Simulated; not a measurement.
## Mo$_{2}$N: strain energy, fitted

Mo$_{2}$N, R-3m, a = 2.881 Å, c = 14.973 Å. The structure is a Materials Project entry; whether it is the stable form wasn't checked. The program: r2SCAN, PAW, 500 eV, Γ-centred 12×12×4 mesh on 9 atoms, Gaussian smearing 0.10 eV; no spin polarisation. Series: equal strain along all axes, cell held, atoms relaxed; x is the strain in per cent. y is the free energy over the unstrained cell, V0 = 11.955 Å³/atom.

| x (%) | y (meV/atom) |
| --- | --- |
| -6.0 | ? |
| -4.0 | 200.13 |
| -2.0 | 46.78 |
| 0.0 | 0.00 |
| 2.0 | 40.69 |
| 4.0 | 152.25 |
| 6.0 | 320.27 |

Problem. Fit y = c2 x² + c3 x³ to the other rows, turn c2 into a modulus, and predict the missing energy.

Solution. Least squares on the rows shown. y = 11.043 x² − 0.36022 x³. In eV per unit strain² c2 is 110.4; the stiffness is B for this strain (E = 9/2 B V0 ε², shape held): 2 × 110.4 × 160.2 / (9 × 11.955) = 329 GPa. At x = -6.0 the fit asked for gives 475.36 meV/atom. The run gave 481.93 meV/atom, so the fit is 6.57 meV/atom too low, 1.4 % of the span of the series, against an rms of 0.75 meV/atom on the fitted rows. The row lies outside the fitted range. With a term in x⁴ added, a fit to the same known rows predicts 481.91 meV/atom, so most of the miss is curvature that the known rows already hold.

Spin polarisation was left out, and a magnetic state may lie lower.

Wall time of the runs with 9 atoms in the input, where recorded: r2SCAN single point, 71 s on one thread of AMD EPYC 7R43 (Zen 3); r2SCAN relaxation (6 runs), 2.6 to 3.1 min each on one thread of Arm Neoverse V2. The times give a sense of scale, and aren't a controlled comparison. The hosts were shared with other jobs. The program was a development build.
